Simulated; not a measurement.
## Deforming TlSbTe$_{2}$

```
CELL_PARAMETERS angstrom
2.21250 1.27739 7.76767
-2.21250 1.27739 7.76767
0.00000 -2.55477 7.76767
ATOMIC_POSITIONS crystal
Tl 0.00000 0.00000 0.00000
Sb 0.50000 0.50000 0.50000
Te 0.24300 0.24300 0.24300
Te 0.75700 0.75700 0.75700
```

Atoms are numbered in the order listed.

The cell is COD entry 2310909, as deposited and not checked against the literature; nothing was relaxed.

No spin–orbit coupling, which matters for the heavy atoms here.

Method: DFT, PBEsol, all-electron LAPW, scalar-relativistic.

The runs use a Γ-centred 9×9×9 k mesh, Fermi–Dirac smearing of 0.05 eV, basis error target 1 meV/atom, no spin polarisation.

The unchanged cell is at -1.09 GPa.

x, y and z are the Cartesian axes of the cell as listed; fractional coordinates follow a strain, and an engineering shear is twice the off-diagonal strain component.

(1) With this change (equal xy, yz and zx engineering shear strains of -2 %), what becomes of the energy and stress and forces?

(2) With this change (equal xy, yz and zx engineering shear strains of -1 %), what becomes of the energy and stress and forces?

(3) With this change (equal xy, yz and zx engineering shear strains of +1 %), what becomes of the energy and stress and forces?

(4) With this change (equal xy, yz and zx engineering shear strains of +2 %), what becomes of the energy and stress and forces?

## Answers

(1) Energy change +7 meV/atom; stress change (xx, yy, zz, yz, xz, xy) 0.57, -0.36, 0.13, 0.91, 1.39, 1.06 GPa, compression positive; change of the force on Te3 (0.120, 0.083, 0.011) eV/Å.

(2) Energy change +2 meV/atom; stress change (xx, yy, zz, yz, xz, xy) 0.25, -0.20, 0.03, 0.45, 0.68, 0.52 GPa, compression positive; change of the force on Te3 (0.058, 0.041, 0.003) eV/Å.

(3) Energy change +2 meV/atom; stress change (xx, yy, zz, yz, xz, xy) -0.19, 0.24, 0.03, -0.43, -0.63, -0.49 GPa, compression positive; change of the force on Te3 (-0.055, -0.039, 0.003) eV/Å.

(4) Energy change +6 meV/atom; stress change (xx, yy, zz, yz, xz, xy) -0.32, 0.51, 0.12, -0.83, -1.23, -0.95 GPa, compression positive; change of the force on Te3 (-0.106, -0.075, 0.011) eV/Å.

Time and hardware: 5 timed runs behind this (inputs of 4 atoms) took 2 to 11 min of wall time each (median 10 min), on one thread of AMD EPYC 7R43 (Zen 3) or Arm Neoverse V1. Launch command: `dft run input.yaml --threads 1 --pin off --max-ram 4096MiB --backend cpu --events-out ev --progress --plain --runs-dir out`. The hosts were shared, so the times are rough. The program was a development build.
